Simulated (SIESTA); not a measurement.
GdTe under changes of volume

One of the cells (30.769 Å³/atom); the others are scaled copies at fixed shape and fractional positions:

```
Gd Te
1.0
     0.00000    3.13354    3.13354
     3.13354    0.00000    3.13354
     3.13354    3.13354    0.00000
Gd Te
1 1
Direct
  0.00000 0.00000 0.00000
  0.50000 0.50000 0.50000
```

The cell comes from a database or a generator and needn't be the stable form of this composition.

- Program: SIESTA 5.4.2
- Functional: PBE
- Potentials or basis: PseudoDojo 0.4 standard with PseudoDojo 3+ lanthanides (4f in the core) (PBE files)
- Basis: DZP (energy shift 0.002 Ry; radii capped at 9.5 bohr)
- Grid cutoff: 800 Ry
- Energy shift: 0.002 Ry
- k mesh: 7 × 7 × 7
- Occupations: fermi-dirac, width 0.05 eV
- Spin: collinear spin, ferromagnetic start
- Starting moments: [7.0, 0.0] μB

```tsv
volume (Å³/atom)	energy over the lowest point (meV/atom)	pressure (GPa)
28.355	29.12	5.1
28.959	13.39	3.4
29.562	3.75	1.8
30.769	0.00	-0.7
31.372	4.97	-1.9
31.975	?	?
```

Question: What does the run at 31.975 Å³/atom give?

Answer: Energy over the lowest point 13.97 meV/atom; pressure -2.8 GPa.

Worked out: A Birch-Murnaghan fit of order 3 (a polynomial in V^(-2/3)) to the other rows has its minimum at 30.39 Å³/atom with B0 = V·E''(V) = 63 GPa and B' = 4.2. It gives 13.86 meV/atom at 31.975 Å³/atom, against the run's 13.97, and -dE/dV = -2.9 GPa, against -2.8.

Energies are extrapolated to zero smearing.

Caveats: semicore shells carry a single zeta, which can move pressures by several GPa and volumes by a few percent; the basis of atomic orbitals isn't converged, which shifts pressures, moduli and gaps.

Time and hardware: 6 timed runs behind this (PBE single point; inputs of 2 atoms) took 1.8 to 2.2 min of wall time each (median 2.1 min), on one thread of Arm Neoverse V1. Launch command of the longest: `siesta GdTe.fdf > GdTe.out 2>&1`. The hosts were shared with other jobs.
